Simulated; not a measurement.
Mg:

```
Mg
1.0
     3.20930    0.00000    0.00000
    -1.60465    2.77934    0.00000
     0.00000    0.00000    5.21030
Mg
2
Direct
  0.66667 0.33333 0.75000
  0.33333 0.66667 0.25000
```

- Program: an electronic-structure code
- Task: relaxation of cell and atoms
- Functional: RPBE
- Dispersion: D3(BJ)
- Potentials or basis: built-in PAW
- Cutoff: 420 eV (not typed: the program's choice for these potentials)
- k mesh: 10 × 10 × 5
- Occupations: fermi-dirac, width 0.05 eV
- Spin: no spin polarisation

At the start: volume 23.24 Å³/atom.

Task: Where does the relaxation end?

Result: It ends after 7 steps and the volume is 16.81 Å³/atom (-27.7 %); space group P6_3/mmc (No. 194, to 0.05 Å).

The path:
```
step  energy change (eV)  largest force (eV/Å)  volume (Å³)
   1              0.0000                0.0000        46.47
   2             -0.4573                0.0000        40.19
   3             -0.6853                0.0000        34.43
   4             -0.6898                0.0000        33.40
   5             -0.6901                0.0000        33.62
   6             -0.6901                0.0000        33.61
   7             -0.6893                0.0000        33.61
```

Final structure:
```yaml
crystal:
  lattice:
    - [2.87613, 0.00000, 0.00000]
    - [-1.43807, 2.49080, 0.00000]
    - [0.00000, 0.00000, 4.69200]
  atoms:
    - { symbol: Mg, position: [0.66667, 0.33333, 0.75000] }
    - { symbol: Mg, position: [0.33333, 0.66667, 0.25000] }
```

Caveat: the volume moved by over 15 %; the plane-wave basis is chosen anew once the cell has moved, so the energies of steps on either side of that aren't comparable; the volume moved by -28 % from the deposited cell, more than functionals usually miss; the PAW data sets come from PBE, with cores solved anew for the run's functional, which leaves a small shift of forces and pressure.

Cost: the RPBE+D3(BJ) cell relaxation behind this (2 atoms in its input) needed 6.5 s on 2 threads of Intel Xeon at 2.7 GHz, with a peak memory of 0.33 GiB. The command was `dft run input.yaml --threads 2 --pin off --max-ram 5632MiB --backend cpu --events-out ev --progress --plain --runs-dir out`. The host was shared, and the program was a development build.
